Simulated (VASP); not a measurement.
# CrO₂: magnetic anisotropy

CrO₂, sheet, 3 atoms in the cell. PBE, DFT+U, spin-orbit coupling, magnetic anisotropy; PAW potentials Cr_pv, O (PBE set).

Method: fixed density (force theorem); Directions run: 4; U: 4 eV on Cr d; LDAUTYPE: 2.

## Input

INCAR.step1:
```
SYSTEM = CrO2
PREC     = Accurate       ! precision mode
ENCUT    = 450            ! plane-wave cutoff, eV
EDIFF    = 1E-8           ! SCF threshold, eV
NELM     = 200            ! most SCF steps
ALGO     = Normal         ! electronic algorithm
ISMEAR   = 0              ! smearing method
SIGMA    = 0.05           ! smearing width, eV
LREAL    = .FALSE.        ! projectors in reciprocal space
LASPH    = .TRUE.         ! aspherical terms in the spheres
LMAXMIX  = 4              ! l up to which the mixer works
LORBIT   = 11             ! projections on sites
LWAVE    = .FALSE.        ! write WAVECAR
LCHARG   = .TRUE.         ! write CHGCAR
GGA      = PE             ! functional
GGA_COMPAT= .FALSE.      
ISYM     = 2            
LDAU     = .TRUE.         ! DFT+U
LDAUTYPE = 2            
LDAUL    = 2 -1           ! shell
LDAUU    = 4 0            ! U, eV
LDAUJ    = 0 0          
LDAUPRINT= 1            
ISPIN    = 2              ! spin polarisation
MAGMOM   = 4 0 0          ! initial moments
NBANDS   = 21             ! bands
```

INCAR.step2, as INCAR.step1 but for:
```
- LCHARG = .TRUE.
- ISPIN = 2
- MAGMOM = 4 0 0
- NBANDS = 21
+ LCHARG = .FALSE.
+ LSORBIT = .TRUE.
+ LORBMOM = .TRUE.
+ MAGMOM = 0 0 4 0 0 0 0 0 0
+ SAXIS = 0 0 1
+ ICHARG = 11
+ NBANDS = 42
```

INCAR.step3, as INCAR.step2 but for:
```
- SAXIS = 0 0 1
+ SAXIS = -0.4385 -0.2402 0.866
```

INCAR.step4 to INCAR.step5 change the same tag again: SAXIS = -0.7595 -0.4161 0.5, -0.877 -0.4805 0.

KPOINTS:
```
k-points
0
Gamma
  9 9 1
```

POSCAR:
```
CrO2
1.0
    2.9800511108      0.0000000000      0.0000000000
   -1.6040860797     -2.5114960625      0.0000000000
    0.0000000000      0.0000000000    -17.9246448606
Cr O
1 2
Direct
    0.0000000000      0.0000000000      0.5000000000
    0.3359030000      0.6640970000      0.5536871128
    0.6640970000      0.3359030000      0.4463128872
```

Commands (each step's output is kept before the next begins):
```
cat potpaw_PBE.64/Cr_pv/POTCAR potpaw_PBE.64/O/POTCAR > POTCAR
cp INCAR.step1 INCAR
mpirun -np 8 vasp_std > vasp.out
cp INCAR.step2 INCAR
mpirun -np 8 vasp_ncl > vasp.out
cp INCAR.step3 INCAR
mpirun -np 8 vasp_ncl > vasp.out
cp INCAR.step4 INCAR
mpirun -np 8 vasp_ncl > vasp.out
cp INCAR.step5 INCAR
mpirun -np 8 vasp_ncl > vasp.out
```

## Result

- Largest energy difference between the axes (meV per magnetic atom): 0.05
- Spin moment (muB per cell): 2.00

Energy by direction of the moments:

| Axis (Cartesian) | Energy (meV per magnetic atom) | Orbital moments (muB) |
|---|---|---|
| 0.00 0.00 1.00 | 0.000 | -0.015 0.001 0.001 |
| -0.44 -0.24 0.87 | 0.041 | -0.010 0.000 0.000 |
| -0.76 -0.42 0.50 | 0.038 | -0.012 -0.001 -0.001 |
| -0.88 -0.48 0.00 | -0.007 | -0.017 -0.001 -0.001 |

DFT+U with 4 eV on Cr d.

Limits: The mesh and smearing weren't varied, so small differences aren't settled; the dipole interaction of the moments (shape anisotropy) isn't included; these are results with U (4 eV on Cr d).

VASP 6.6.1 took 121 s on 8 cores (Intel Xeon 6975P-C (Granite Rapids)), a shared host.
